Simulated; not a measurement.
## CaIn: do energies and stresses tell the same story?

Theory: DFT PBE, scalar-relativistic, plane waves, PAW.

Cutoff 420 eV; k points 12×12×12 on the computed 2-atom cell (Γ-centred); Gaussian smearing, width 0.10 eV; no spin polarisation.

Relaxed cell: Pm-3m, a = 3.862 Å, b = 3.862 Å, c = 3.862 Å, α = 90.00°, β = 90.00°, γ = 90.00°, 2 atoms in the primitive cell. Whether it is the stable form of this composition wasn't checked.

Energies at zero smearing and pressures from the stress tensor, at volumes with shape and atoms relaxed:
```
V (Å³/atom) E − E(first) (meV/atom) P (GPa)
     25.354                     0.00     5.82
     26.218                   -26.30     4.00
     27.082                   -43.52     2.44
     27.947                   -53.01     1.12
     28.811                   -55.94     0.00
     29.675                   -53.26    -0.95
     30.540                   -45.80    -1.76
     31.692                   -29.72    -2.63
```

Task: Check P = −dE/dV between neighbouring volumes, and get the bulk modulus from the pressures alone.

Result: With 1 eV/Å³ = 160.2 GPa:
| middle V (Å³/atom) | −ΔE/ΔV (GPa) | mean P (GPa) |
| --- | --- | --- |
| 25.786 | 4.875 | 4.910 |
| 26.650 | 3.192 | 3.220 |
| 27.515 | 1.760 | 1.784 |
| 28.379 | 0.542 | 0.563 |
| 29.243 | -0.496 | -0.475 |
| 30.108 | -1.382 | -1.355 |
| 31.116 | -2.236 | -2.195 |

The two differ by 0.04 GPa at most. The mean of two end pressures misses the average over a step by about ΔV² P″/12, up to 0.02 GPa here; with that taken off 0.02 GPa remains. Around V = 28.811 Å³/atom, the two neighbours give B = −V ΔP/ΔV = 28.811 × 2.08 / 1.729 = 34.6 GPa, against B0 = 34.5 GPa from the Birch–Murnaghan fit of the energies.

Wall-clock times with 2 atoms in the input, where recorded: PBE single point (8 runs), 2.7 to 15 s each on one thread (processor not recorded); PBE cell relaxation, 11 s on 2 threads of Arm Neoverse V1. This isn't a like-for-like benchmark. Some hosts were shared with other jobs. The program was a development build.
